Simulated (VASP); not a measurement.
Runs of VASP 6.6.1 on LaF3. The structure is hexagonal, space group P6_3/mmc (No. 194). The conventional cell has a = 4.123 Å, b = 4.123 Å, c = 7.281 Å, α = 90.00°, β = 90.00°, γ = 120.00°. La (site symmetry -6m2) is surrounded by 11 F at 2.38 to 2.68 Å. F (site symmetry 3m) has 4 La at 2.40 to 2.68 Å and 7 F at 2.48 to 2.68 Å as nearest neighbours. F (site symmetry -6m2) is surrounded by 3 La at 2.38 Å and 6 F at 2.68 Å. Measurements of this composition are mostly on another form, of space group No. 165.

```tsv
level	potentials or basis	k mesh	cutoff (eV)	smearing	gap on the mesh (eV)	pressure (GPa)
r2SCAN	VASP PAW PBE potentials, release 64 (La, F)	6 × 6 × 4	520	gaussian 0.02 eV	(a)	2.6
PBEsol	VASP PAW PBE potentials, release 64 (La, F)	6 × 6 × 4	520	gaussian 0.5 eV	6.19	0.0
PBEsol	VASP PAW PBE potentials, release 64 (La, F_h)	6 × 6 × 4	900	gaussian 0.02 eV	6.20	-0.7
PBEsol	VASP PAW PBE potentials, release 64 (La, F)	6 × 6 × 4	700	gaussian 0.02 eV	6.20	-0.1
PBEsol	VASP PAW PBE potentials, release 64 (La, F)	12 × 12 × 6	520	gaussian 0.02 eV	6.19	(b)
```

Alike in all rows: task single point; no spin polarisation; cell as given.

Estimate the missing entries.

(a) 6.99; (b) 0.1.

Caveats: the PAW data sets were made with another functional, which shifts forces and pressure a little; spin-orbit coupling is left out, which moves the levels of the heavy elements; the cutoff is under 1.25 times the usual one of these potentials, so pressure, stress and relaxed cells hold a basis-set (Pulay) error (some runs).

A k mesh can miss the band edges, and the runs leave out spin-orbit coupling on La.

Wall times with 8 atoms in the input: PBEsol single point (4 runs), 2.2 to 8.8 min each; r2SCAN single point, 11 min. They ran on one MPI rank of Intel Xeon 6975P-C (Granite Rapids). Launch command: `mpirun -np 1 vasp_std > vasp.out`. The times give a sense of scale, and aren't a controlled comparison. The hosts were shared, so the times are rough.
